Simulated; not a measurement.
MgSe:

```xyz
2
Lattice="0.0000 2.7255 2.7255 2.7255 0.0000 2.7255 2.7255 2.7255 0.0000" Properties=species:S:1:pos:R:3 pbc="T T T"
Se    2.7255    2.7255    2.7255
Mg    0.0000    0.0000    0.0000
```

```yaml
Program: an electronic-structure code
Task: relaxation of cell and atoms
Functional: revPBE
Dispersion: D3(BJ)
Potentials_or_basis: built-in PAW
Cutoff: "420 eV (not typed: the program's choice for these potentials)"
k_mesh: 8 × 8 × 8
Occupations: fermi-dirac, width 0.05 eV
Spin: no spin polarisation
```

At the start: volume 20.25 Å³/atom.

Task: How do energy, volume and symmetry change on relaxing?

Result: It ends after 4 steps and the volume is 19.55 Å³/atom (-3.4 %); space group Fm-3m (No. 225, to 0.05 Å).

Step by step:
```tsv
step	energy change (eV)	largest force (eV/Å)	volume (Å³)
1	0.0000	0.0000	40.49
2	-0.0100	0.0000	38.75
3	-0.0106	0.0000	39.10
4	-0.0105	0.0000	39.10
```

Final structure:
```yaml
crystal:
  lattice:
    - [0.00000, 2.69385, 2.69385]
    - [2.69385, 0.00000, 2.69385]
    - [2.69385, 2.69385, 0.00000]
  atoms:
    - { symbol: Se, position: [0.50000, 0.50000, 0.50000] }
    - { symbol: Mg, position: [0.00000, 0.00000, 0.00000] }
```

Caveat: the plane-wave basis is chosen anew once the cell has moved, so the energies of steps on either side of that aren't comparable; the PAW data sets come from PBE, with cores solved anew for the run's functional, which leaves a small shift of forces and pressure.

The revPBE+D3(BJ) cell relaxation behind this (2 atoms in its input) took 1.2 s of wall time on 2 threads of AMD EPYC 9R45 (Zen 5), with a peak memory of 0.38 GiB. Command: `dft run input.yaml --threads 2 --pin off --max-ram 5632MiB --backend cpu --events-out ev --progress --plain --runs-dir out`. The host was shared, so the time is rough. The program was a development build.
